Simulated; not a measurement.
# Energy ranking of ZnSiP₂ structures

All numbers below come from DFT PBE, scalar-relativistic, plane waves, PAW. Settings: cutoff 420 eV, Γ-centred meshes no coarser than 0.19 Å⁻¹ for metals and 0.3 Å⁻¹ for insulators (2π included), Gaussian smearing.

Temperature and zero-point effects are left out. The comparison covers the computed candidates alone. The k mesh leaves about 4 meV/atom of noise in metals. No dispersion correction is applied, so the spacing between layers, chains or molecules is poorly fixed, and with it the volume and density (ZnSiP2 R3m). No run is spin-polarised.

```
#                              started from      space group  atoms  V (Å³/atom)  ΔE (meV/atom)  gap on mesh (eV)
1                             database cell  I-42d (No. 122)      8         19.3              0              1.36
2  sites of a reported CrAgS2 cell, changed    R3m (No. 160)      4         21.3            262              0.00
3           sites of a reported LiRhO2 cell   R-3m (No. 166)      4         15.8            350              0.00
4   sites of a reported KFeS2 cell, changed    C2/c (No. 15)      8         17.3            368              0.00
```

The lowest structure: Space group I-42d (No. 122), tetragonal, a = 5.418 Å, c = 10.538 Å. Around Zn lie 4 P at 2.38 Å; Si is coordinated by 4 P at 2.27 Å; P has 2 Si at 2.27 Å and 2 Zn at 2.38 Å. Its energy against the elements is -0.336 eV/atom. Energies over the elements count from the lowest elemental structures computed at the same level, with no empirical corrections.

Space group I-42d (No. 122). a = 5.418 Å, b = 5.418 Å, c = 10.538 Å, α = 90.00°, β = 90.00°, γ = 90.00°
```tsv
atom	site	symmetry	x	y	z
Zn	4a	-4..	0.0000	0.0000	0.0000
Si	4b	-4..	0.5000	0.5000	0.0000
P	8d	.2.	0.2672	0.2500	0.1250
```

The second: Space group R3m (No. 160), trigonal, a = 3.823 Å, c = 20.211 Å. Zn is coordinated by 3 P at 2.24 Å; around Si lie 1 P at 2.24 Å and 3 P at 2.41 Å; around P on Wyckoff site a (1 atom of the primitive cell) lie 3 Zn at 2.24 Å and 1 Si at 2.24 Å; P on Wyckoff site a (1 atom of the primitive cell) has 3 Si at 2.41 Å.

Q: Which structure would take over first under pressure, if all were incompressible?

A: Number 3, R-3m (No. 166), has the least ΔE/ΔV: 350 meV/atom over 19.33 − 15.80 Å³/atom, about 16 GPa. This crude estimate ignores compression.

Time and hardware: 11 of the runs behind this (inputs of 2 to 8 atoms) took 1.4 s to 6.4 min of wall time each (median 60 s), on 1 to 2 threads of various Arm Neoverse and Intel Xeon processors (where recorded). Launch command of the longest: `dft run input.yaml --threads 1 --pin off --max-ram 2560MiB --backend cpu --events-out ev --progress --plain --runs-dir out`. Some hosts were shared, so the times are rough. The program was a development build.
